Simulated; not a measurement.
The system is LaSbTe.

```
La Te Sb
1.0
     4.40987    0.00000    0.00000
     0.00000    4.40987    0.00000
     0.00000    0.00000    9.73998
La Te Sb
2 2 2
Direct
  0.50000 0.00000 0.27768
  0.00000 0.50000 0.72232
  0.50000 0.00000 0.62747
  0.00000 0.50000 0.37253
  0.50000 0.50000 0.00000
  0.00000 0.00000 0.00000
```

The cell is a database's computed one.

```yaml
Program: an electronic-structure code
Task: relaxation of cell and atoms
Functional: PBEsol
Potentials_or_basis: built-in PAW
Cutoff: "420 eV (not typed: the program's choice for these potentials)"
k_mesh: 6 × 6 × 3
Occupations: fermi-dirac, width 0.05 eV
Spin: no spin polarisation
```

At the start: volume 31.57 Å³/atom.

Problem. How do energy, volume and symmetry change on relaxing?

Solution. It ends after 6 steps and the volume is 30.00 Å³/atom (-5.0 %); space group P4/nmm (No. 129, to 0.05 Å).

The path:
```
step  energy change (eV)  largest force (eV/Å)  volume (Å³)
   1              0.0000                0.0243       189.41
   2             -0.0467                0.1444       174.32
   3             -0.0876                0.0160       180.55
   4             -0.0882                0.0086       180.10
   5             -0.0882                0.0008       180.02
   6             -0.0870                0.0008       180.02
```

Final structure:
```
CELL_PARAMETERS angstrom
4.35915 0.00000 0.00000
0.00000 4.35915 0.00000
0.00000 0.00000 9.47374
ATOMIC_POSITIONS crystal
La 0.50000 0.00000 0.27759
La 0.00000 0.50000 0.72241
Te 0.50000 0.00000 0.62842
Te 0.00000 0.50000 0.37158
Sb 0.50000 0.50000 0.00000
Sb 0.00000 0.00000 0.00000
```

Caveat: the plane-wave basis is chosen anew once the cell has moved, so the energies of steps on either side of that aren't comparable; the PAW data sets come from PBE, with cores solved anew for the run's functional, which leaves a small shift of forces and pressure.

Timing: a run of the PBEsol cell relaxation behind this (6 atoms in its input) took 59 s of wall time on one thread of Intel Xeon at 2.3 GHz, with a peak memory of 0.58 GiB. Launch command: `dft run input.yaml --threads 1 --pin off --max-ram 3584MiB --backend cpu --events-out ev --progress --plain --runs-dir out`. The host was shared with other jobs. The program was a development build.
